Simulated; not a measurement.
A plane-wave DFT run (scalar-relativistic PAW potentials unless the input names others): input and command.

```yaml
crystal:
  lattice:
    - [-1.624699362, -2.8140618419, 0.0]
    - [1.6246993619, -2.8140618419, 0.0]
    - [0.0, -4.2210927629, 10.4076]
  atoms:
    - { symbol: Zn, position: [-0.0117083333, -0.0117083333, 0.9045] }
    - { symbol: Zn, position: [0.3632916667, 0.3632916667, 0.4045] }
    - { symbol: Zn, position: [0.2174583333, 0.2174583333, 0.1545] }
    - { symbol: Zn, position: [-0.1575416667, -0.1575416667, 0.6545] }
    - { symbol: O, position: [0.5950041667, 0.5950041667, 0.09555] }
    - { symbol: O, position: [0.2200041667, 0.2200041667, 0.59555] }
    - { symbol: O, position: [0.0741708333, 0.0741708333, 0.34555] }
    - { symbol: O, position: [-0.3008291667, -0.3008291667, 0.84555] }
basis:
  ecutwfc: 420
kpoints:
  mp_grid: { grid: [9, 9, 3] }
hamiltonian:
  xc: pbe
scf:
  occupations: { method: gaussian, width: 0.05 }
  max_iter: 3
output:
  forces: true
  eigenvalues: true
  stress: true
```

```bash
dft run input.yaml --threads 2 --pin off --max-ram 5120MiB --backend cpu --events-out ev --progress --plain --runs-dir out
```

Abridged log:
```
Basis set: ecut = 420 eV, 1903 PW (Γ), exchange–correlation on 48×48×160 points (8 copies of the dense FFT grid, shifted against one another)
Bands: 44, of which v1, the nominal top of the filled ones, is band 36 counted from 1 (35 counted from 0)
Symmetry: 2 space group operations
k-points: 70 of 243 (time reversal used)
SCF iter   1: F=—  HF=-15546.645478 eV  |F-HF|=—  |Δ(HF+E_count)|=         —  Δρ=1.86e-3  dr2=3.52e-3  ethr=1.77e-3  ⟨swp⟩=5.1  Hψ=29457  notcnv=0
SCF iter   2: F=—  HF=-15546.645404 eV  |F-HF|=—  |Δ(HF+E_count)|=   7.43e-5  Δρ=8.51e-4  dr2=5.47e-4  ethr=4.89e-6  ⟨swp⟩=4.0  Hψ=16327  notcnv=0
SCF iter   3: F=—  HF=-15546.645513 eV  |F-HF|=—  |Δ(HF+E_count)|=   1.08e-4  Δρ=4.27e-4  dr2=2.44e-4  ethr=7.59e-7  ⟨swp⟩=3.7  Hψ=12994  notcnv=0
```

What should be changed?

The fault is too few SCF iterations (scf.max_iter: not typed → 3, the first being the value of the sound run). Setting it back cures it. The log, from which this was withheld above, says: «Error: did not converge after 3 iterations: dr2 = 2.44e-4 (threshold 1.00e-7), under the density mixer `msr1`, which `scf.mixing.algorithm: auto` chose by the deck's other keys (type `scf.mixing.algorithm: msr1` to keep it); raise `scf.max_iter`, which need not help a stalled SCF, or adjust the mixing (`scf.mixing`) or, under a smearing, its width (`scf.occupations.width` …» The run stopped without converging. A reference run from the same start on usual settings converged with pressure 3.53 GPa, largest force 0.642 eV/Å, gap on the mesh 0.43 eV.

It took 11 s on 2 threads of Arm Neoverse V2, on a shared host, peak memory 0.44 GiB.